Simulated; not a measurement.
Crystal: Ti2Ag.

```
CELL_PARAMETERS angstrom
-1.47266 1.47266 5.91196
1.47266 -1.47266 5.91196
1.47266 1.47266 -5.91196
ATOMIC_POSITIONS crystal
Ag 0.00000 0.00000 0.00000
Ti 0.67151 0.67151 0.00000
Ti 0.32849 0.32849 0.00000
```

The cell comes from a database or a generator and needn't be the stable form of this composition.

| Property | Result |
| --- | --- |
| Program | unnamed code |
| Task | relaxation of cell and atoms |
| Functional | PBEsol |
| Potentials or basis | all-electron LAPW, scalar-relativistic |
| Basis error allowed | 0.002 eV/atom |
| k mesh | 13 × 13 × 13 |
| Occupations | fermi-dirac, width 0.05 eV |
| Spin | no spin polarisation |

At the start: volume 17.10 Å³/atom.

Task: Where does the relaxation end?

Result: Over 5 steps the energy falls by 5.8 meV/atom and the volume is 16.59 Å³/atom (-2.9 %); space group I4/mmm (No. 139, to 0.05 Å).

Step by step:
```tsv
step	energy change (eV)	largest force (eV/Å)	volume (Å³)
1	0.0000	0.0002	51.29
2	-0.0167	0.0067	49.89
3	-0.0170	0.0076	49.78
4	-0.0173	0.0005	49.78
5	-0.0173	0.0006	49.78
```

Final structure:
```
Ag Ti
1.0
    -1.44912    1.44912    5.92691
     1.44912   -1.44912    5.92691
     1.44912    1.44912   -5.92691
Ag Ti
1 2
Direct
  0.00000 0.00000 0.00000
  0.67143 0.67143 0.00000
  0.32857 0.32857 0.00000
```

The PBEsol cell relaxation behind this (3 atoms in its input) needed 2 min on 2 threads of Arm Neoverse V2, with a peak memory of 0.83 GiB. The command was `dft run input.yaml --threads 2 --pin off --max-ram 8192MiB --backend cpu --events-out ev --progress --plain --runs-dir out`. The host was shared with other jobs. The program was a development build.
